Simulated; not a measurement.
Mn3Si: the effect of functional

The system is Mn3Si.

```
Mn Si
1.0
     0.00000    2.82233    2.82233
     2.82233    0.00000    2.82233
     2.82233    2.82233    0.00000
Mn Si
3 1
Cartesian
  4.2335 4.2335 4.2335
  1.4112 1.4112 1.4112
  2.8223 2.8223 2.8223
  0.0000 0.0000 0.0000
```

The cell isn't the ideal one: volume scaled by 0.96.

Alike in all runs:

```yaml
Program: an electronic-structure code
Task: single point
Potentials_or_basis: all-electron LAPW, scalar-relativistic
Cutoff: 291 eV (chosen from the basis error)
Basis_error_allowed: 0.002 eV/atom
k_mesh: 8 × 8 × 8
Occupations: fermi-dirac, width 0.05 eV
Spin: collinear spin, ferromagnetic start
Starting_moments: "[4.0, 4.0, 4.0, 0.0] μB"
```

| functional | pressure (GPa) | moment (μB) |
| --- | --- | --- |
| LDA | -17.1 | 1.11 |
| PBEsol | ? | ? |
| r2SCAN | 0.2 | 1.00 |

**Question.** What does the run with functional PBEsol give?

**Answer.** Pressure -8.8 GPa; moment 1.02 μB.

Caveats: the starting moments weren't kept.

Runs at the PBE level aren't shown here.

Wall times with 4 atoms in the input: LDA single point, 19 s; PBEsol single point, 22 s; r2SCAN single point, 2.2 min. They ran on 4 threads of Arm Neoverse V1. This isn't a like-for-like benchmark. The hosts were shared with other jobs. The program was a development build.
